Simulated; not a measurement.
**Sr3SbN: a fit and a missing row**

Sr3SbN, Pm-3m, a = 5.207 Å. The structure is a Materials Project entry; whether it is the stable form wasn't checked. The program: PBE, PAW, 420 eV, Γ-centred 8×8×8 mesh on 5 atoms, Gaussian smearing 0.01 eV; no spin polarisation. Symmetry fixes shape and atoms, so the cell is only scaled; pressure is positive in compression.

```tsv
V (Å³/atom)	P (GPa)
24.841	7.69
25.688	5.29
26.535	3.24
27.382	1.49
28.229	0.00
29.075	?
29.922	-2.36
31.051	-3.57
```

**Question.** Take V0 = 28.229 Å³/atom, fit the third-order Birch–Murnaghan form to the other rows, and predict the missing pressure.

**Answer.** With the Eulerian strain f = ½[(V0/V)^(2/3) − 1] and y = P/[3f(1 + 2f)^(5/2)], the form is the line y = B0 + 1.5 B0 (B0′ − 4) f. Rows (f, y): 0.04449, 46.6; 0.03245, 46.4; 0.02106, 46.3; 0.01026, 46.0; -0.01904, 45.5; -0.03077, 45.3. Means f = 0.009742, y = 46.017; Σ(Δf)² = 0.004321, ΣΔfΔy = 0.07608; the slope is their ratio. y = 45.85 + 17.61 f GPa, so B0 = 45.9 GPa and B0′ = 4 + 2 × (17.61)/(3 × 45.85) = 4.26. At V = 29.075, f = -0.00975, y = 45.68 and P = -1.27 GPa. The run gave -1.27 GPa, the same to the digits shown.

Wall time of the runs with 5 atoms in the input, where recorded: PBE single point (7 runs), 6.8 to 10 s each; PBE cell relaxation, 32 s. They ran on one thread of Arm Neoverse V2. Each time covers all that its run computed. The hosts were shared, so the times are rough. The program was a development build.
